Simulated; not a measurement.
# PbSi7O16: the cost of one run

All numbers below are computed with an electronic-structure code (DFT PBE, scalar-relativistic, plane waves, PAW).

3 further runs of the same task are left out: 3 set aside as unsound or not needed.

### 1 The structure to begin with

The cell holds 24 atoms (O16PbSi7): a = 7.108 Å, b = 7.108 Å, c = 7.372 Å, α = 90.00°, β = 90.00°, γ = 90.00°.

The coordinates of this cell stand in the input of its own run.

The host was relaxed before at PBE: a = 5.026 Å, b = 5.026 Å, c = 7.372 Å, α = 90.00°, β = 90.00°, γ = 90.00° (conventional cell), 15.520 Å³/atom.

Places, in fractions of the supercell: Pb in place of Si at (0.500, 0.500, 0.000). The start keeps the symmetry of the ideal site.

Earlier runs gave the host's free energy in this supercell, -14192.836 eV, its gap, 5.74 eV.

### 2 Charge 0, atoms relaxed

input.yaml

```yaml
crystal:
  lattice:
    - [5.0262972877, -5.0262972877, 0.0]
    - [-5.0262972877, -5.0262972877, 0.0]
    - [0.0, 0.0, -7.3717413094]
  atoms:
    - { symbol: Pb, position: [0.5, 0.5, 0.0] }
    - { symbol: Si, position: [0.0, 0.5, 0.5] }
    - { symbol: Si, position: [0.0, 1.0, 1.0] }
    - { symbol: Si, position: [0.5, 1.0, 0.5] }
    - { symbol: Si, position: [0.75, 0.25, 0.25] }
    - { symbol: Si, position: [0.25, 0.25, 0.75] }
    - { symbol: Si, position: [0.25, 0.75, 0.25] }
    - { symbol: Si, position: [0.75, 0.75, 0.75] }
    - { symbol: O, position: [0.9212393059, 0.3287606941, 0.375] }
    - { symbol: O, position: [0.4212393059, 0.3287606941, 0.875] }
    - { symbol: O, position: [0.4212393059, 0.8287606941, 0.375] }
    - { symbol: O, position: [0.9212393059, 0.8287606941, 0.875] }
    - { symbol: O, position: [0.8287606941, 0.0787606941, 0.125] }
    - { symbol: O, position: [0.3287606941, 0.0787606941, 0.625] }
    - { symbol: O, position: [0.3287606941, 0.5787606941, 0.125] }
    - { symbol: O, position: [0.8287606941, 0.5787606941, 0.625] }
    - { symbol: O, position: [0.6712393059, 0.4212393059, 0.125] }
    - { symbol: O, position: [0.1712393059, 0.4212393059, 0.625] }
    - { symbol: O, position: [0.1712393059, 0.9212393059, 0.125] }
    - { symbol: O, position: [0.6712393059, 0.9212393059, 0.625] }
    - { symbol: O, position: [0.5787606941, 0.1712393059, 0.375] }
    - { symbol: O, position: [0.0787606941, 0.1712393059, 0.875] }
    - { symbol: O, position: [0.0787606941, 0.6712393059, 0.375] }
    - { symbol: O, position: [0.5787606941, 0.6712393059, 0.875] }
  host:
    lattice:
      - [-2.5131486438, 2.5131486438, 3.6858706547]
      - [2.5131486438, -2.5131486438, 3.6858706547]
      - [2.5131486438, 2.5131486438, -3.6858706547]
    atoms:
      - { symbol: Si, position: [0.0, 0.0, 0.0] }
      - { symbol: Si, position: [0.75, 0.25, 0.5] }
      - { symbol: O, position: [0.375, 0.2174786118, 0.3424786118] }
      - { symbol: O, position: [0.9674786118, 0.625, 0.8424786118] }
      - { symbol: O, position: [0.7825213882, 0.125, 0.1575213882] }
      - { symbol: O, position: [0.875, 0.0325213882, 0.6575213882] }
basis:
  ecutwfc: 420
  xc_grid: 2
kpoints:
  mp_grid: { grid: [2, 2, 2], shift: [0.5, 0.5, 0.5] }
hamiltonian:
  xc: pbe
scf:
  occupations: { method: gaussian, width: 0.02 }
output:
  forces: true
  stress: false
  eigenvalues: true
  charged_corrections: { defect_position: [0.5, 0.5, 0.0] }
  write_density: true
  write_potential: true
  elf: true
  volumetric_format: npy
relax:
  adjacent_minimum: "off"
  f_tol: 0.03
  max_steps: 40
```

Launch:

```console
$ dft run input.yaml --threads 8 --pin off --max-ram 16384MiB --backend cpu --events-out ev --progress --plain --runs-dir out
```

Q: Estimate wall time and peak memory on 8 threads of Intel Xeon 6975P-C (Granite Rapids), shared host.

About 6.5 s, with a peak of 0.63 GiB.
